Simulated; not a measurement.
LaBi under changes of volume

One of the cells (35.368 Å³/atom); the others are scaled copies at fixed shape and fractional positions:

```
Bi La
1.0
     0.00000    3.28250    3.28250
     3.28250    0.00000    3.28250
     3.28250    3.28250    0.00000
Bi La
1 1
Direct
  0.50000 0.50000 0.50000
  0.00000 0.00000 0.00000
```

* Program: an electronic-structure code
* Functional: PBEsol
* Potentials or basis: all-electron LAPW, scalar-relativistic
* Cutoff: 177 eV (chosen from the basis error)
* Basis error allowed: 0.0005 eV/atom
* k mesh: 7 × 7 × 7
* Occupations: fermi-dirac, width 0.05 eV
* Spin: no spin polarisation

| volume (Å³/atom) | energy over the lowest point (meV/atom) | pressure (GPa) |
| --- | --- | --- |
| 33.246 | ? | ? |
| 33.954 | 8.70 | 2.2 |
| 34.661 | 1.77 | 1.0 |
| 35.368 | 0.00 | -0.1 |
| 36.076 | 2.87 | -1.1 |
| 36.783 | 9.91 | -2.0 |
| 37.490 | 20.68 | -2.8 |

What does the run at 33.246 Å³/atom give?

Energy over the lowest point 21.38 meV/atom; pressure 3.5 GPa.

Worked out: A Birch-Murnaghan fit of order 3 (a polynomial in V^(-2/3)) to the other rows has its minimum at 35.27 Å³/atom with B0 = V·E''(V) = 53 GPa and B' = 4.4. It gives 21.41 meV/atom at 33.246 Å³/atom, against the run's 21.38, and -dE/dV = 3.6 GPa, against 3.5.

Energies are extrapolated to zero smearing.

Cost: 7 timed runs behind this (PBEsol single point; inputs of 2 atoms) needed 3.5 to 4 s of wall time each (median 3.6 s), on 2 threads of Arm Neoverse V2. Launch command: `dft run input.yaml --threads 2 --pin off --max-ram 6144MiB --backend cpu --events-out ev --progress --plain --runs-dir out`. The hosts were shared, so the times are rough. The program was a development build.
